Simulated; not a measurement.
## Single run: Sr₂YReO₆

input.yaml:

```yaml
crystal:
  lattice:
    - [0.0, 4.136422, 4.136422]
    - [4.136422, 0.0, 4.136422]
    - [4.136422, 4.136422, 0.0]
  atoms:
    - { symbol: Re, position: [0.0, 0.0, 0.0] }
    - { symbol: O, position: [0.75, 0.25, 0.25] }
    - { symbol: O, position: [0.25, 0.75, 0.25] }
    - { symbol: O, position: [0.25, 0.75, 0.75] }
    - { symbol: O, position: [0.75, 0.25, 0.75] }
    - { symbol: O, position: [0.25, 0.25, 0.75] }
    - { symbol: O, position: [0.75, 0.75, 0.25] }
    - { symbol: "Y", position: [0.5, 0.5, 0.5] }
    - { symbol: Sr, position: [0.25, 0.25, 0.25] }
    - { symbol: Sr, position: [0.75, 0.75, 0.75] }
  symmetry: { detect: false }
kpoints:
  mp_grid: { grid: [4, 4, 4], shift: [0, 0, 0] }
magnetization:
  spin_polarized: false
scf:
  occupations: { method: cold, width: 0.0499 }
hamiltonian:
  pseudopotentials: { kind: paw }
  xc: pbe
basis:
  ecutwfc: 420
output:
  forces: true
  stress: true
  eigenvalues: true
  write_density: true
  write_potential: true
  elf: true
  volumetric_format: npy
```

The command:

```bash
dft run input.yaml --threads 1 --pin off --max-ram 2560MiB --backend cpu --events-out ev --progress --plain --runs-dir out
```

Origin of the cell: a database entry, scaled a little.

Output (shortened):

```
SCF iter   1: F=—  HF=-25219.204662 eV  Δρ=1.53e-3  dr2=4.05e-3  defer=36
SCF iter   2: F=—  HF=-25219.207872 eV  S|Δr|=    0.00e0  Δρ=7.05e-4  dr2=9.15e-4  defer=83
SCF iter   3: F=—  HF=-25219.207978 eV  S|Δr|=    0.00e0  Δρ=1.71e-4  dr2=2.61e-5  defer=83
SCF iter   4: F=—  HF=-25219.208091 eV  S|Δr|=    0.00e0  Δρ=6.09e-5  dr2=4.93e-6  defer=83
SCF iter   5: F=—  HF=-25219.208091 eV  S|Δr|=    0.00e0  Δρ=1.03e-5  dr2=1.15e-7  defer=83
SCF iter   6: F=-25219.208091 eV  HF=-25219.208091 eV  S|Δr|=    0.00e0  Δρ=2.14e-6  dr2=6.82e-9
SCF 1 converged in 6 iterations: F = -25219.208091 eV  dr2 = 6.82e-9
SCF converged after 6 iterations
Stability not checked: this state was not tested for a lower state beside it, because cold or Methfessel-Paxton smearing, or corrected tetrahedra, fill the levels in a way that the test cannot read (fill_not_monotonic; […]
Free energy (F): -25219.208091 eV
Harris-Foulkes:  -25219.208091 eV  (|F-HF|=1.75e-9)
Internal energy: -25219.203955 eV  (E = F + TS)
E sigma→0 (E₀):  -25219.206712 eV
Entropy (-TS):   -0.004136 eV (-0.414 meV/atom)
Fermi energy:    11.217504 eV
--- Per-component energies (eV) ---
  E_band       = -437.082364
  E_kinetic    = 2386.985480
  E_local      = -5087.893601  (includes V_loc(G=0)·N_el)
  E_nonlocal   = 789.820110
  E_hartree    = 1679.768625
  E_xc         = -1369.328169
  E_vxc        = -1395.627475  (∫ρ·V_xc dr)
  E_paw        = -17820.368809  (= ΣΔE_a)
  E_vpaw       = -489.920816  (= ΣTr[D̂ρ^β])
  E_aug_tail   = 0.014730  (compensation charges beyond the density's cutoff)
  E_ewald      = -5798.202322
  E_smearing   = -0.004136  (= −TS)
  Σ components = -25219.208091   (vs F -25219.208091, Δ=0.00e0)
--- Forces (eV/Å), atoms counted from 1 ---
  atom   1  Re    -0.000000     0.000000    -0.000000
  atom   2  O     -4.551145    -0.000000     0.000000
  atom   3  O     -0.000000    -4.551144     0.000000
  atom   4  O      4.551145     0.000000    -0.000000
  atom   5  O      0.000000     4.551144    -0.000000
  atom   6  O      0.000000     0.000000    -4.551144
  atom   7  O     -0.000000    -0.000000     4.551144
  atom   8  Y     -0.000001     0.000000    -0.000000
  atom   9  Sr     0.000001     0.000002     0.000000
  atom  10  Sr    -0.000000    -0.000001    -0.000000
  max |Σ_I F_I| component: 1.57e-6 eV/Å
--- Stress (GPa, compression-positive) ---
        0.722462      -0.000001       0.000004
       -0.000001       0.722454       0.000002
        0.000004       0.000002       0.722453
  P = ⅓ Tr σ = 0.7225 GPa (7.225 kbar)
```

Caveats: no moments, though an odd count or open d shells may carry them; no spin-orbit coupling, though heavy elements are present; the k mesh is coarse if the cell is a metal.

The run took 13 s on 1 thread of Intel(R) Xeon(R) 6975P-C (Granite Rapids), with other jobs on the host, peak memory 0.51 GiB, from the program's own first density.
